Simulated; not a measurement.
**BaP2Rh2: relaxed-ion elastic tensor**

Level of theory: DFT PBEsol, scalar-relativistic, plane waves, PAW. Cutoff 420 eV, 12×12×12 k-points (Γ-centred), Fermi-Dirac smearing of 0.15 eV. No spin polarisation.

Relaxed structure:
```yaml
crystal:
  lattice:
    - [-1.96088, 1.96088, 6.25130]
    - [1.96088, -1.96088, 6.25130]
    - [1.96088, 1.96088, -6.25130]
  atoms:
    - { symbol: Ba, position: [0.00000, 0.00000, 0.00000] }
    - { symbol: P, position: [0.64850, 0.64850, 0.00000] }
    - { symbol: P, position: [0.35150, 0.35150, 0.00000] }
    - { symbol: Rh, position: [0.75000, 0.25000, 0.50000] }
    - { symbol: Rh, position: [0.25000, 0.75000, 0.50000] }
```

In a metal, frequencies and elastic constants depend on the k mesh and the smearing, soft modes and shear constants most.

Question: Give the relaxed-ion elastic constants (GPa, Voigt order xx yy zz yz xz xy, on the axes of the cell above).

Answer:
```
180.6  67.9  58.8   0.0   0.0   0.0
 67.9 180.6  58.8   0.0   0.0   0.0
 58.8  58.8 119.1   0.0   0.0   0.0
  0.0   0.0   0.0  36.8   0.0   0.0
  0.0   0.0   0.0   0.0  36.8   0.0
  0.0   0.0   0.0   0.0   0.0  80.8
```

Question: Is the crystal stable against homogeneous strain?

Answer: Yes: the least eigenvalue of the tensor is 36.8 GPa.

Question: And the moduli of a polycrystal (Hill averages)?

Answer: B = 92 GPa, G = 48 GPa, E = 123 GPa, ν = 0.28.

Whether BaP2Rh2 exists in this form wasn't checked.

Cost: 1 run of about 30 core-minutes, on Intel Xeon Platinum 8488C (Sapphire Rapids) (shared hosts).